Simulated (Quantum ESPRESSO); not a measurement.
# CaHI: equation of state with LDA

CaHI:

```
I Ca H
1.0
     4.07100    0.00000    0.00000
     0.00000    4.07100    0.00000
     0.00000    0.00000    8.94100
I Ca H
2 2 2
Cartesian
  2.0355 0.0000 2.9058
  0.0000 2.0355 6.0352
  2.0355 0.0000 7.5104
  0.0000 2.0355 1.4306
  2.0355 2.0355 0.0000
  0.0000 0.0000 0.0000
```

```
Program                     : Quantum ESPRESSO 7.5
Task                        : equation of state
Functional                  : LDA
Potentials or basis         : GBRV 1.5 LDA
Cutoff                      : 612 eV
Density cutoff              : 4898 eV
k mesh                      : 7 × 7 × 3
Occupations                 : fermi-dirac, width 0.05 eV
Spin                        : no spin polarisation
Form of the LDA correlation : PZ81
Mixing beta                 : 0.5
Most SCF iterations         : 120
SCF threshold               : 1.2e-09 Ry
```

| Item | Value |
| --- | --- |
| Equilibrium volume | 21.58 Å³/atom (rough: see the caveat) |
| Bulk modulus at fixed shape and positions | 42 GPa (rough) |

Energy against volume, from the lowest point:
| volume (Å³/atom) | energy (meV/atom) |
| --- | --- |
| 23.215 | 0.00 |
| 23.709 | 8.97 |
| 24.203 | 19.66 |
| 24.697 | 31.94 |
| 25.191 | 45.61 |
| 25.684 | 60.51 |
| 26.178 | 76.48 |

All runs of the series together: 4.6 min on 2 threads of AMD EPYC 7R43 64-Core Processor (Zen 3), with other jobs on the host.

Caveat: the minimum lies near or beyond the end of the volumes run; the cell was scaled at fixed shape and fractional positions, which overstates the stiffness of a crystal with free parameters, most of all of layers and chains. The run has no spin-orbit coupling, so splittings on I are missing.
